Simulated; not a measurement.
## AlAs (F-43m): PBEsol against LDA and r²SCAN

```
Al As
1.0
     0.00000    2.83733    2.83733
     2.83733    0.00000    2.83733
     2.83733    2.83733    0.00000
Al As
1 1
Direct
  0.00000 0.00000 0.00000
  0.75000 0.75000 0.75000
```

This cell (22.84 Å³ an atom) was relaxed by PAW under PBEsol, and each functional gets its own cell relaxed so. Quantity: Kohn-Sham band edges (generalised Kohn-Sham for r²SCAN; the gap between refined extrema, the direct gap on the fine mesh).

Runs: (1) PBEsol, all-electron LAPW, scalar-relativistic; k mesh 8×8×8, fixed occupations, basis error target 1 meV/atom. (2) LDA, all-electron LAPW, scalar-relativistic; k mesh 8×8×8, fixed occupations, basis error target 1 meV/atom. (3) r²SCAN, all-electron LAPW, scalar-relativistic; k mesh 8×8×8, fixed occupations, basis error target 1 meV/atom.

Under PBEsol: gap = 1.34 eV, least direct gap = 1.91 eV, electron conductivity mass = 0.307 mₑ, ε∞ without local fields (PAW) = 10.22.

Task: Which way does LDA move the volume, and by how much?

Result: a = 5.629 Å, 22.30 Å³ an atom: 2.4 % smaller.

Task: What does LDA give for these quantities?

Result: 

| quantity | PBEsol | LDA | change |
| --- | --- | --- | --- |
| gap | 1.34 eV | 1.32 eV | -1 % |
| least direct gap | 1.91 eV | 1.98 eV | +4 % |
| electron conductivity mass | 0.307 mₑ | 0.306 mₑ | under 1 % |
| ε∞ without local fields (PAW) | 10.22 | 10.21 | under 1 % |

Task: Which way does r²SCAN move the volume, and by how much?

Result: a = 5.678 Å, 22.88 Å³ an atom: 0.2 % larger.

Task: What does r²SCAN give for these quantities?

Result: 

| quantity | PBEsol | r²SCAN | change |
| --- | --- | --- | --- |
| gap | 1.34 eV | 1.81 eV | +35 % |
| least direct gap | 1.91 eV | 2.63 eV | +38 % |
| electron conductivity mass | 0.307 mₑ | 0.312 mₑ | +2 % |
| ε∞ without local fields (PAW) | 10.22 | 8.43 | -18 % |

Keep in mind: no spin-orbit coupling on heavy atoms; semilocal gaps are low, and light masses and ε∞ follow the gap.

Time and hardware: 9 timed runs behind this (inputs of 2 atoms) took 4.3 to 61 s of wall time each (median 20 s), on one thread of AMD EPYC 9R45 (Zen 5) or Arm Neoverse V1. Among them: PBEsol band structure (2 runs), 17 to 20 s each; LDA band structure (2 runs), 32 to 45 s each; r2SCAN band structure (2 runs), 54 to 61 s each. Launch command: `dft run input.yaml --threads 1 --pin off --max-ram 3072MiB --backend cpu --events-out ev --progress --plain --runs-dir out`. This isn't a like-for-like benchmark. The hosts were shared, and the program was a development build.
